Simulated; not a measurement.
Set up this calculation, as the native input.

| Item | Value |
| --- | --- |
| Task | single point |
| Functional | PBEsol |
| Potentials or basis | built-in PAW |
| Cutoff | 420 eV (not typed: the program's choice for these potentials) |
| k mesh | 8 × 8 × 6 |
| Occupations | fermi-dirac, width 0.05 eV |
| Spin | no spin polarisation |

Crystal: Ta2CN.

```
Ta N C
1.0
     3.14677    0.00000    0.00000
     0.00000    3.14677    0.00000
     0.00000    0.00000    4.45770
Ta N C
2 1 1
Direct
  0.51353 0.50333 0.50020
  0.00263 0.01421 0.00434
  0.50680 0.49791 0.00964
  0.00518 0.99215 0.50419
```

The cell comes from a database or a generator and needn't be the stable form of this composition.

The cell isn't the ideal one: atoms moved at random, drawn with an rms of 0.05 Å.

These files were run (other wordings do the same):

input.yaml

```yaml
crystal:
  lattice:
    - [3.146767, 0.0, 0.0]
    - [0.0, 3.146767, 0.0]
    - [0.0, 0.0, 4.4577]
  atoms:
    - { symbol: Ta, position: [0.513533, 0.503331, 0.5002] }
    - { symbol: Ta, position: [0.002628, 0.014206, 0.00434] }
    - { symbol: "N", position: [0.506802, 0.497915, 0.009637] }
    - { symbol: C, position: [0.00518, -0.007852, 0.504194] }
hamiltonian:
  xc: pbesol
  pseudopotentials: { kind: paw }
kpoints:
  mp_grid: { grid: [8, 8, 6] }
scf:
  occupations: { method: fermi_dirac, width: 0.05 }
output:
  forces: true
  stress: true
  eigenvalues: true
```

Potentials or basis: built-in PAW.

Launch:

```console
$ dft run input.yaml --threads 2 --pin off --max-ram 5632MiB --backend cpu --events-out ev --progress --plain --runs-dir out
```

It gave:

```
Pressure               : -9.6 GPa
Largest force          : 0.563 eV/Å
Band gap on the k mesh : none (metal or under the smearing width)
```

Caveat: the pressure holds a Pulay correction of +0.4 GPa for the finite cutoff; the PAW data sets come from PBE, with cores solved anew for the run's functional, which leaves a small shift of forces and pressure.

Wall time 5 s on 2 threads of Intel(R) Xeon(R) 6975P-C (Granite Rapids), on a shared host, peak memory 0.51 GiB.
